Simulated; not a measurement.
## Sr$_{2}$H$_{6}$Ru: reading a single point

```
Ru Sr H
1.0
     0.00000    3.76947    3.76947
     3.76947    0.00000    3.76947
     3.76947    3.76947    0.00000
Ru Sr H
1 2 6
Direct
  0.00000 0.00000 0.00000
  0.25000 0.25000 0.25000
  0.75000 0.75000 0.75000
  0.77700 0.22300 0.22300
  0.22300 0.77700 0.22300
  0.22300 0.77700 0.77700
  0.77700 0.22300 0.77700
  0.22300 0.22300 0.77700
  0.77700 0.77700 0.22300
```

Single point with r2SCAN, no spin polarisation. Cutoff 500 eV, PAW datasets, 6×6×6 Γ-centred k mesh, fermi-dirac filling (width 0.1 eV).

Task: Describe some of the short contacts.

Result: Ru–H at 1.68 Å: least valence density 0.73 e/Å³ and ELF 0.34 there. Sr–H at 2.67 Å: least valence density 0.11 e/Å³ and ELF 0.07 there, a closed-shell (ionic or weak) contact. Both are smooth PAW fields, read partly inside the augmentation spheres.

Task: Is it stable against the elements?

Result: -0.70 eV an atom against the elements' usual phases (free molecules for gases, crystals otherwise, with no correction for O₂ or N₂), so it is bound against them; other compounds may still compete. Relaxing would lower it.

Task: Is there a gap, and of what kind?

Result: The gap is 2.64 eV, indirect (the least direct gap found is 2.70 eV). A semilocal functional usually gives too small a gap.

Task: Give the Bader charges.

Result: Bader charges in e: Sr +1.50, Ru +0.03, H -0.51. In the mean Sr gives up most and H takes most.

Task: What does the stress say?

Result: The pressure is 3.0 GPa (compression positive), so with the atoms held at these fractions the cell would first expand.

Origin: a database entry at a rescaled volume.

The run behind this (9 atoms in its input) took 81 s on one thread (processor not recorded). The command was `dft run input.yaml --threads 1 --pin off --max-ram 2560MiB --backend cpu --events-out ev --progress --plain --runs-dir out`. The program was a development build.
